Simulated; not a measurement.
# Tl: the effect of target pressure

Tl:

```xyz
1
Lattice="-1.9560 1.9560 1.9560 1.9560 -1.9560 1.9560 1.9560 1.9560 -1.9560" Properties=species:S:1:pos:R:3 pbc="T T T"
Tl    0.0000    0.0000    0.0000
```

This isn't the form of Tl at room conditions, which is hcp.

Alike in all runs:

* Program: an electronic-structure code
* Task: relaxation of cell and atoms
* Functional: r2SCAN
* Potentials or basis: built-in PAW
* Cutoff: 500 eV (not typed: the program's choice for these potentials)
* k mesh: 10 × 10 × 10
* Occupations: fermi-dirac, width 0.05 eV
* Spin: no spin polarisation

Each run relaxes the cell or the atoms first.

Q: One run gave: relaxed volume 29.98 Å³/atom. Which target pressure did it use?
A. 20 GPa
B. 30 GPa
C. 0 GPa
D. 2 GPa
E. 10 GPa

A: C.

```csv
target pressure,relaxed volume (Å³/atom)
0 GPa,29.98
2 GPa,28.42
5 GPa,26.76
10 GPa,24.89
20 GPa,22.52
30 GPa,21.01
```

Caveats: the plane-wave basis is chosen anew once the cell has moved, so the energies of steps on either side of that aren't comparable; the PAW data sets come from PBE, with cores solved anew for the run's functional, which leaves a small shift of forces and pressure; the volume moved by over 15 % (some runs).

Cost: 6 timed runs behind this (r2SCAN cell relaxation) needed 3.9 to 7.6 s of wall time each (median 6.1 s), on 2 threads of Intel Xeon Platinum 8488C (Sapphire Rapids). Launch command: `dft run input.yaml --threads 2 --pin off --max-ram 5632MiB --backend cpu --events-out ev --progress --plain --runs-dir out`. The hosts were shared, and the program was a development build.
